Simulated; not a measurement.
## GaSb: the effect of functional

GaSb:

```
Sb Ga
1.0
    -1.54546    2.65705    2.87389
     1.54546   -2.65705    2.87389
     1.54546    2.65705   -2.87389
Sb Ga
1 1
Direct
  0.50000 0.50000 0.00000
  0.00000 0.00000 0.00000
```

Measurements of this composition are mostly on another form, of space group No. 216.

The cell isn't the ideal one: volume scaled by 0.98.

Alike in all runs:

* Program: an electronic-structure code
* Task: single point
* Potentials or basis: all-electron LAPW, scalar-relativistic
* Basis error allowed: 0.001 eV/atom
* k mesh: 10 × 10 × 10
* Occupations: fermi-dirac, width 0.05 eV
* Spin: no spin polarisation

```tsv
functional	cutoff	pressure (GPa)
LDA	227 eV (chosen from the basis error)	-3.5
PBEsol	226 eV (chosen from the basis error)	-2.1
r2SCAN	226 eV (chosen from the basis error)	?
```

**Question.** What does the run with functional r2SCAN give?

**Answer.** Pressure -0.7 GPa.

Timing: 3 timed runs behind this (inputs of 2 atoms) needed 20 to 27 s of wall time each, on one thread of Intel Xeon Platinum 8559C (Emerald Rapids). The hosts were shared, so the times are rough. The program was a development build.
